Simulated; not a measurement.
# Be2C: pressure against volume

The task here is to estimate one member of a computed series from the others.

Program: an electronic-structure code. Level of theory: DFT LDA, scalar-relativistic. These are calculated values, not measurements.

**The system as given**

The structure is cubic, space group Fm-3m (No. 225). The conventional cell has a = 4.330 Å, b = 4.330 Å, c = 4.330 Å, α = 90.00°, β = 90.00°, γ = 90.00°. Be (site symmetry -43m) is surrounded by 4 C at 1.87 Å. C (site symmetry m-3m) has 8 Be at 1.87 Å as nearest neighbours.

Coordinates:

```cif
data_structure
_symmetry_space_group_name_H-M 'Fm-3m'
_symmetry_Int_Tables_number 225
_cell_length_a 4.3300
_cell_length_b 4.3300
_cell_length_c 4.3300
_cell_angle_alpha 90.000
_cell_angle_beta 90.000
_cell_angle_gamma 90.000
_cell_volume 81.18
loop_
_atom_site_label
_atom_site_type_symbol
_atom_site_symmetry_multiplicity
_atom_site_Wyckoff_symbol
_atom_site_fract_x
_atom_site_fract_y
_atom_site_fract_z
_atom_site_occupancy
Be1 Be 8 c 0.25000 0.75000 0.75000 1
C1 C 4 a 0.00000 0.00000 0.00000 1
```

The file gives the conventional cell by its symmetry; the runs use the cell typed in the input.

Atoms are numbered in the order of the input: Be1, Be2, C3.

The first run:

Contents of input.yaml:

```yaml
crystal:
  lattice:
    - [0.0, 2.1357396564, 2.1357396564]
    - [2.1357396564, 0.0, 2.1357396564]
    - [2.1357396564, 2.1357396564, 0.0]
  atoms:
    - { symbol: Be, position: [0.25, 0.25, 0.25] }
    - { symbol: Be, position: [0.75, 0.75, 0.75] }
    - { symbol: C, position: [0.0, 0.0, 0.0] }
kpoints:
  mp_grid: { grid: [14, 14, 14] }
  band_path:
    path:
      - [0.0, 0.0, 0.0]
      - [0.5, 0.0, 0.5]
      - [0.625, 0.25, 0.625]
      - [0.375, 0.375, 0.75]
      - [0.0, 0.0, 0.0]
      - [0.5, 0.5, 0.5]
      - [0.5, 0.25, 0.75]
      - [0.5, 0.0, 0.5]
    npoints: 5
scf:
  occupations: { method: fermi_dirac, width: 0.08 }
hamiltonian:
  xc: lda
  pseudopotentials: { kind: all_electron, lapw: { basis_error: 0.0005 } }
output:
  forces: true
  stress: true
  eigenvalues: true
```

Launch:

```
$ dft run input.yaml --threads 1 --pin off --max-ram 4096MiB --backend cpu --events-out ev --progress --plain --runs-dir out
```

Among the steps run: Volume × 0.96, LAPW; Volume × 0.96, PAW; Volume × 0.96, crystal datasets; Volume × 0.99, LAPW; Volume × 0.99, PAW; Volume × 0.99, crystal datasets; Volume × 1.02, LAPW; Volume × 1.02, PAW; Volume × 1.02, crystal datasets; Volume × 1.06, LAPW; Volume × 1.06, PAW; Volume × 1.06, crystal datasets.

One of the session's tables, all rows but one given; the rest of the session is left out.

It belongs to the step «Fits». 

| method | volume (Å³/atom) | pressure (GPa) | gap on the k mesh (eV) |
| --- | --- | --- | --- |
| LAPW | 6.495 | -0.60 | 1.20 |
| LAPW | 6.698 | -6.87 | 1.19 |
| LAPW | 6.901 | -12.32 | 1.17 |
| LAPW | 7.171 | ? | ? |
| PAW | 6.495 | -0.48 | 1.20 |
| PAW | 6.698 | -6.75 | 1.19 |
| PAW | 6.901 | -12.21 | 1.17 |
| PAW | 7.171 | -18.39 | 1.15 |
| crystal datasets | 6.495 | -0.61 | 1.20 |
| crystal datasets | 6.698 | -6.87 | 1.19 |
| crystal datasets | 6.901 | -12.32 | 1.17 |
| crystal datasets | 7.171 | -18.51 | 1.15 |

Estimate the missing values for LAPW, 7.171.

The run gave: pressure (GPa): -18.50; gap on the k mesh (eV): 1.15. In the column «pressure (GPa)» it lies between crystal datasets, 7.171 (-18.51) and PAW, 7.171 (-18.39).

Limits of these values: Warnings in the runs' records: crystal datasets made.

Cost: 12 timed runs behind this (inputs of 3 atoms) needed 1.5 to 6.8 s of wall time each (median 4.2 s), on one thread of Intel Xeon Platinum 8488C (Sapphire Rapids). The hosts were shared, so the times are rough. The program was a development build.
